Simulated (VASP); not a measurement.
# AlP (F-43m) in VASP: further runs, part 2 of 2

VASP 6.6.1. The steps go on from the part before.

### 3 G0W0 quasiparticle levels, PBE

POSCAR

```
AlP
1.0
    0.0000000000      2.7255000000      2.7255000000
    2.7255000000      0.0000000000      2.7255000000
    2.7255000000      2.7255000000      0.0000000000
P Al
1 1
Direct
    0.7500000000      0.7500000000      0.7500000000
    0.0000000000      0.0000000000      0.0000000000
```

INCAR.step1

```
  ALGO = Normal
  EDIFF = 1E-8
  ENCUT = 450
  GGA = PE
  ISMEAR = 0
  LASPH = True
  LCHARG = False
  LREAL = False
  LWAVE = True
  NELM = 100
  PREC = Accurate
  SIGMA = 0.01
```

INCAR.step2

```
  ALGO = Exact
  EDIFF = 1E-8
  ENCUT = 450
  GGA = PE
  ISMEAR = 0
  ISTART = 1
  LASPH = True
  LCHARG = False
  LOPTICS = True
  LREAL = False
  LWAVE = True
  NBANDS = 52
  NELM = 1
  PREC = Accurate
  SIGMA = 0.01
```

INCAR.step3

```
  ALGO = EVGW0
  EDIFF = 1E-8
  ENCUT = 450
  ENCUTGW = 150
  GGA = PE
  ISMEAR = 0
  ISTART = 1
  LASPH = True
  LCHARG = False
  LREAL = False
  LWAVE = False
  NBANDS = 52
  NBANDSGW = 12
  NELMGW = 1
  NOMEGA = 48
  PREC = Accurate
  PRECFOCK = Fast
  SIGMA = 0.01
```

KPOINTS

```
k-points
0
Gamma
  4 4 4
```

Potentials or basis: VASP PAW PBE potentials, release 64 (P_GW, Al_GW).

Command:

```bash
$ cat potpaw_PBE.64/P_GW/POTCAR potpaw_PBE.64/Al_GW/POTCAR > POTCAR
$ cp INCAR.step1 INCAR
$ mpirun -np 1 vasp_std > vasp.out
$ cp INCAR.step2 INCAR
$ mpirun -np 1 vasp_std > vasp.out
$ cp INCAR.step3 INCAR
$ mpirun -np 1 vasp_std > vasp.out
```

OUTCAR:

```text
EDIFF = 1E-8
   ENCUT = 450
   ENCUTGW = 150
   GGA = PE
   ISMEAR = 0
   ISTART = 1
   LASPH = True
   LREAL = False
   NELMGW = 1
   PREC = Accurate
   PRECFOCK = Fast

 Found      8 irreducible k-points:

 Following reciprocal coordinates:
            Coordinates               Weight
  0.000000  0.000000  0.000000      1.000000
  0.250000  0.000000  0.000000      8.000000
  0.500000  0.000000  0.000000      4.000000
  0.250000  0.250000  0.000000      6.000000
  0.500000  0.250000  0.000000     24.000000
 -0.250000  0.250000  0.000000     12.000000
   k-points           NKPTS =      8   k-points in BZ     NKDIM =     64   number of bands    NBANDS=     52
   number of dos      NEDOS =    301   number of ions     NIONS =      2
   total plane-waves  NPLWV =  21952
   dimension x,y,z NGX =    28 NGY =   28 NGZ =   28
   dimension x,y,z NGXF=    56 NGYF=   56 NGZF=   56
   ions per type =               1   1
   NGX,Y,Z   is equivalent  to a cutoff of  12.08, 12.08, 12.08 a.u.
   NGXF,Y,Z  is equivalent  to a cutoff of  24.15, 24.15, 24.15 a.u.
 SYSTEM =  unknown system
   PREC   = accura    normal or accurate (medium, high low for compatibility)
   ISTART =      1    job   : 0-new  1-cont  2-samecut
   ICHARG =      0    charge: 1-file 2-atom 10-const
   ISPIN  =      1    spin polarized calculation?
   LNONCOLLINEAR =      F non collinear calculations
   LSORBIT =      F    spin-orbit coupling
   LASPH  =      T    aspherical Exc in radial PAW
   ENCUT  =  450.0 eV  33.07 Ry    5.75 a.u.   6.67  6.67  6.67*2*pi/ulx,y,z
   NELM   =     60;   NELMIN=  2; NELMDL=  0     # of ELM steps
   EDIFF  = 0.1E-07   stopping-criterion for ELM
   LREAL  =      F    real-space projection
   EDIFFG = 0.1E-06   stopping-criterion for IOM
   NSW    =      0    number of steps for IOM
   IBRION =     -1    ionic relax: 0-MD 1-quasi-New 2-CG
   NFREE  =      0    steps in history (QN), initial steepest desc. (CG)
   ISIF   =      0    stress and relaxation
   ISYM   =      3    0-nonsym 1-usesym 2-fastsym
   POTIM  = 0.5000    time-step for ionic-motion
[... 16 lines left out ...]
   GGA     = PE    functional components
   LHFCALC =     T    Hartree Fock is set to
   PRECFOCK=fast      Normal, Fast or Accurate (Low or Medium for compatibility)
   ENCUT4O =  -1.0   cutoff for four orbital integrals eV
   NKREDX  =     1    reduce k-point grid by
   NKREDY  =     1    reduce k-point grid by
   NKREDZ  =     1    reduce k-point grid by
   AEXX    =    1.0000 exact exchange contribution
   HFSCREEN=    0.0000 screening length (either q_TF or 0.3 A-1)
   HFSCREENC=   0.0000 screening length for correlation (either q_TF or 0.3 A-1)
   ENCUTFOCK=  -1.0 apply spherical cutoff to Coloumb kernel
   IVDW    =     0    specifies the selected vdW correction
   LEPSILON=     F    determine dielectric tensor
   LRPA    =     F    only Hartree local field effects (RPA)
   LRPAFORCE           =     F    calculate RPA forces
   ENCUTGW             = 150.0    cutoff for response function in eV
   ENCUTGWSOFT         = 120.0    soft cutoff for Coulomb kernel in GW response function in eV
   ENCUTLF             =  -1.0    cutoff for local field effects
   NELMGW              =     1    number of iterations in solving QP/BSE equation
   NELMHF              =     1    number of iterations in the inner HF iteration
   NKREDLFX            =     1    NKREDLFY  =   1   NKREDLFZ  =   1
 non-spin polarized calculation
 Gauss-broadening in eV      SIGMA  =   0.01
  energy-cutoff  :      450.00
  volume of cell :       40.49
 maximum number of plane-waves:       893
 NGX is ok and might be reduce to    28
  NGX = 16; NGY = 16; NGZ = 16
   NGX = 13   NGY = 13   NGZ = 13
 maximum number of plane-waves:       176

 QP shifts <psi_nk| G(iteration)W_0 |psi_nk>: iteration 1
 for sc-GW calculations column KS-energies equals QP-energies in previous step
 and V_xc(KS)=  KS-energies - (<T + V_ion + V_H > + <T+V_H+V_ion>^1  + <V_x>^1)

 k-point   1 :       0.0000    0.0000    0.0000
  band No.  KS-energies  QP-energies   sigma(KS)   V_xc(KS)     V^pw_x(r,r')   Z            occupation Imag(sigma)

      1      -7.5965      -8.0632     -11.7785     -11.0782     -18.4236       0.6665       2.0000       1.3111
      2       3.9452       3.5284     -12.5237     -11.9767     -14.1744       0.7620       2.0000       0.0614
      3       3.9452       3.5284     -12.5237     -11.9767     -14.1744       0.7620       2.0000       0.0614
      4       3.9452       3.5284     -12.5237     -11.9767     -14.1744       0.7620       2.0000       0.0614
      5       7.2815       7.7548      -9.5302     -10.1449      -5.4558       0.7700       0.0000      -0.0949
      6       8.4862       9.0115      -8.9748      -9.6661      -4.8472       0.7599       0.0000      -0.0994
      7       8.4862       9.0115      -8.9748      -9.6661      -4.8472       0.7599       0.0000      -0.0994
      8       8.4862       9.0115      -8.9748      -9.6661      -4.8472       0.7599       0.0000      -0.0994
      9      12.7420      13.3646      -9.1122      -9.9463      -4.1671       0.7464       0.0000      -0.2068
     10      12.7420      13.3646      -9.1122      -9.9463      -4.1671       0.7464       0.0000      -0.2068
     11      14.2550      14.3812      -7.6243      -7.7918      -2.2792       0.7531       0.0000      -0.3617
     12      16.2099      16.3672      -7.8261      -8.0347      -2.0990       0.7543       0.0000      -0.6125
[... 68 lines left out ...]
      1      -6.0224      -6.4023     -12.2113     -11.6598     -18.3678       0.6889       2.0000       1.0334
      2      -0.4225      -0.9750     -11.4016     -10.6261     -14.5196       0.7125       2.0000       0.1817
      3       1.0908       0.5283     -11.2569     -10.4929     -13.6164       0.7363       2.0000       0.1084
      4       3.0955       2.6277     -12.1977     -11.5788     -14.0465       0.7559       2.0000       0.0726
      5       7.7022       8.1270      -8.6842      -9.2359      -4.6578       0.7699       0.0000      -0.0947
      6      10.0430      10.4663      -9.3273      -9.8883      -4.9646       0.7545       0.0000      -0.1306
      7      10.1360      10.6483      -9.0028      -9.6882      -4.3287       0.7475       0.0000      -0.1540
      8      10.5694      11.0979      -9.5921     -10.3038      -4.8612       0.7426       0.0000      -0.1636
      9      11.5489      12.0364      -8.8437      -9.4902      -4.1258       0.7541       0.0000      -0.1826
     10      15.0309      15.4231      -8.9742      -9.5112      -3.0689       0.7303       0.0000      -0.4886
     11      17.2258      17.6956      -9.2421      -9.8747      -3.2984       0.7428       0.0000      -0.6401
     12      17.6287      18.0251      -8.7272      -9.2589      -2.8836       0.7455       0.0000      -0.6528

 [... further k-points ...]
```

OUTCAR.step1:

```text
EDIFF = 1E-8
   ENCUT = 450
   GGA = PE
   ISMEAR = 0
   LASPH = True
[... 177 lines left out ...]
 -----------------------------------------------------------------------------------
      4.08825      4.08825      4.08825        -0.000000      0.000000     -0.000000
      0.00000      0.00000      0.00000         0.000000     -0.000000      0.000000
 -----------------------------------------------------------------------------------
    total drift:                                0.000000      0.000000      0.000000

  FREE ENERGIE OF THE ION-ELECTRON SYSTEM (eV)
  ---------------------------------------------------
  free  energy   TOTEN  =       -10.2738764650 eV

  energy  without entropy=      -10.2738764650  energy(sigma->0) =      -10.27387647
```

OUTCAR.step2:

```text
EDIFF = 1E-8
   ENCUT = 450
   GGA = PE
   ISMEAR = 0
[... 561 lines left out ...]
  --------------------------------------------------------------------------------------------------------------
     0.00000    12.29444    12.29444    12.29444    -0.00000    -0.00000     0.00000
     0.83229    12.73241    12.73241    12.73241    -0.00000    -0.00000     0.00000
     1.66458    14.33301    14.33301    14.33301    -0.00000    -0.00000     0.00000
     2.49687    18.57932    18.57932    18.57932    -0.00000    -0.00000     0.00000
     3.32915    33.56161    33.56161    33.56161    -0.00000    -0.00000     0.00000
     4.16144    26.01334    26.01334    26.01334    -0.00000    -0.00000     0.00000
[... 92 lines left out ...]
    81.56428     0.95562     0.95562     0.95562     0.00000     0.00000    -0.00000
    82.39657     0.95655     0.95655     0.95655     0.00000     0.00000    -0.00000
```

It took 56 s on 1 thread of Intel Xeon Platinum 8259CL at 2.50GHz (Skylake/Cascade Lake), shared host; peak memory 0.3 GiB.

These settings aren't checked as converged: the numbers below hold their error.

What came out:

```
Band gap on the k mesh, mean-field level : 1.55 eV, indirect (least direct gap 3.34 eV)
Quasiparticle gap                        : 2.18 eV
Least direct quasiparticle gap           : 4.23 eV
```

Caveat: the k mesh is coarse (spacing up to 0.50 Å⁻¹), so the values aren't converged; bands, screening cutoff and mesh are small and nothing is extrapolated, so the quasiparticle values aren't converged.

### 4 G0W0 quasiparticle levels, PBE

POSCAR is that of step 3.

INCAR.step1 is that of step 3.

INCAR.step2: that of step 3 with these lines changed.

```diff
@@ -11,3 +11,3 @@
   LWAVE = True
-  NBANDS = 52
+  NBANDS = 101
   NELM = 1
```

INCAR.step3: that of step 3 with these lines changed.

```diff
@@ -3,3 +3,3 @@
   ENCUT = 450
-  ENCUTGW = 150
+  ENCUTGW = 260
   GGA = PE
@@ -11,3 +11,3 @@
   LWAVE = False
-  NBANDS = 52
+  NBANDS = 101
   NBANDSGW = 12
```

KPOINTS

```
k-points
0
Gamma
  3 3 3
```

Potentials or basis: VASP PAW PBE potentials, release 64 (P_GW, Al_GW).

Command:

```bash
$ cat potpaw_PBE.64/P_GW/POTCAR potpaw_PBE.64/Al_GW/POTCAR > POTCAR
$ cp INCAR.step1 INCAR
$ mpirun -np 1 vasp_std > vasp.out
$ cp INCAR.step2 INCAR
$ mpirun -np 1 vasp_std > vasp.out
$ cp INCAR.step3 INCAR
$ mpirun -np 1 vasp_std > vasp.out
```

OUTCAR:

```text
EDIFF = 1E-8
   ENCUT = 450
   ENCUTGW = 260
   GGA = PE
   ISMEAR = 0
   ISTART = 1
   LASPH = True
   LREAL = False
   NELMGW = 1
   PREC = Accurate
   PRECFOCK = Fast

 Found      4 irreducible k-points:

 Following reciprocal coordinates:
            Coordinates               Weight
[... 85 lines left out ...]
      1      -7.5325      -8.2001     -11.9540     -11.0661     -18.3884       0.7520       2.0000       1.3945
      2       4.0186       3.3630     -12.8444     -11.9873     -14.4720       0.7649       2.0000       0.0621
      3       4.0186       3.3630     -12.8444     -11.9873     -14.4720       0.7649       2.0000       0.0621
      4       4.0186       3.3630     -12.8444     -11.9873     -14.4720       0.7649       2.0000       0.0621
      5       7.3455       7.6321      -9.7557     -10.1275      -5.2000       0.7708       0.0000      -0.1020
      6       8.5126       8.8452      -9.2080      -9.6479      -4.7204       0.7561       0.0000      -0.1018
      7       8.5126       8.8452      -9.2080      -9.6479      -4.7204       0.7561       0.0000      -0.1018
      8       8.5126       8.8452      -9.2080      -9.6479      -4.7204       0.7561       0.0000      -0.1018
      9      12.7747      13.1995      -9.3804      -9.9378      -4.1382       0.7622       0.0000      -0.1825
     10      12.7747      13.1995      -9.3804      -9.9378      -4.1382       0.7622       0.0000      -0.1825
     11      14.2953      14.2550      -7.7741      -7.7231      -2.1975       0.7895       0.0000      -0.4120
     12      16.2347      16.2194      -8.0063      -7.9861      -2.0547       0.7571       0.0000      -0.5942
[... 36 lines left out ...]
      1      -5.3117      -5.8581     -12.8609     -12.0561     -18.5217       0.6789       2.0000       0.8423
      2      -0.9402      -1.6916     -11.4529     -10.4171     -14.5550       0.7254       2.0000       0.2006
      3       0.4339      -0.3376     -11.1958     -10.1583     -13.5865       0.7437       2.0000       0.1224
      4       2.5228       1.8043     -12.2294     -11.2765     -14.1946       0.7540       2.0000       0.0694
      5       6.7839       6.9380      -8.5848      -8.7830      -4.3897       0.7778       0.0000      -0.0890
      6      10.4000      10.6569      -9.7113     -10.0455      -4.9274       0.7688       0.0000      -0.1475
      7      11.5511      11.8654      -9.4074      -9.8324      -4.1493       0.7395       0.0000      -0.2133
      8      11.8214      12.1883     -10.1641     -10.6622      -5.0235       0.7367       0.0000      -0.1880
      9      12.9114      13.2332      -9.3784      -9.8046      -4.0419       0.7549       0.0000      -0.2463
     10      12.9183      13.1184      -9.0603      -9.3301      -3.2712       0.7415       0.0000      -0.3246
     11      19.2473      19.3176      -8.6383      -8.7317      -2.4092       0.7530       0.0000      -0.7216
     12      19.7016      19.7150      -8.6951      -8.7127      -2.3057       0.7589       0.0000      -0.8331
```

Wall time 54 s (1 thread of Intel Xeon Platinum 8259CL at 2.50GHz (Skylake/Cascade Lake), shared host); peak memory 0.41 GiB.

The run converged, but some of its settings lie outside the range that counts as converged, so its numbers aren't taken as properties of the crystal.

What came out:

```
Band gap on the k mesh, mean-field level : 2.15 eV, indirect (least direct gap 3.33 eV)
Quasiparticle gap                        : 2.92 eV
Least direct quasiparticle gap           : 4.27 eV
```

Caveat: the k mesh is coarse (spacing up to 0.67 Å⁻¹), so the values aren't converged; bands, screening cutoff and mesh are small and nothing is extrapolated, so the quasiparticle values aren't converged; an odd mesh through Γ misses points on the zone boundary, where band edges often lie.
